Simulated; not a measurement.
Wanted: the native input for a run.

| Property | Result |
| --- | --- |
| Task | band structure |
| Functional | LDA |
| Potentials or basis | built-in PAW |
| Cutoff | 420 eV (not typed: the program's choice for these potentials) |
| k mesh | 7 × 7 × 7 |
| Occupations | fermi-dirac, width 0.05 eV |
| Spin | spin-orbit coupling, no magnetisation |
| Path | [["G", "X", "W", "K", "G", "L", "U", "W", "L", "K"], ["U", "X"]] |
| Points for each segment of the path | 14 |

NbC (Niobocarbide):

```xyz
2
Lattice="0.0000 2.2346 2.2346 2.2346 0.0000 2.2346 2.2346 2.2346 0.0000" Properties=species:S:1:pos:R:3 pbc="T T T"
Nb    0.0000    0.0000    0.0000
C     2.2346    2.2346    2.2346
```

These files were run (other wordings do the same):

input.yaml

```yaml
crystal:
  lattice:
    - [0.0, 2.23455, 2.23455]
    - [2.23455, 0.0, 2.23455]
    - [2.23455, 2.23455, 0.0]
  atoms:
    - { symbol: Nb, position: [0.0, 0.0, 0.0] }
    - { symbol: C, position: [0.5, 0.5, 0.5] }
hamiltonian:
  xc: lda
  pseudopotentials: { kind: paw_fr }
magnetization:
  noncollinear: true
  spin_orbit: true
kpoints:
  mp_grid: { grid: [7, 7, 7] }
  band_path:
    path:
      - [[0.0, 0.0, 0.0], [0.5, 0.0, 0.5], [0.5, 0.25, 0.75], [0.375, 0.375, 0.75], [0.0, 0.0, 0.0], [0.5, 0.5, 0.5], [0.625, 0.25, 0.625], [0.5, 0.25, 0.75], [0.5, 0.5, 0.5], [0.375, 0.375, 0.75]]
      - [[0.625, 0.25, 0.625], [0.5, 0.0, 0.5]]
    npoints: 14
scf:
  occupations: { method: fermi_dirac, width: 0.05 }
  n_extra_bands: 6
output:
  forces: true
  stress: true
  eigenvalues: true
  fatbands: false
```

Potentials or basis: built-in PAW.

Run with:

```bash
$ dft run input.yaml --threads 2 --pin off --max-ram 5632MiB --backend cpu --events-out ev --progress --plain --runs-dir out
```

Results of the run:

```json
{"Pressure": "-8.9 GPa", "Band gap on the k mesh": "none (metal or under the smearing width)"}
```

Caveat: the PAW data sets come from PBE, with cores solved anew for the run's functional, which leaves a small shift of forces and pressure.

It took 4 s on 2 threads of Arm Neoverse V2 (shared host), peak memory 0.34 GiB.
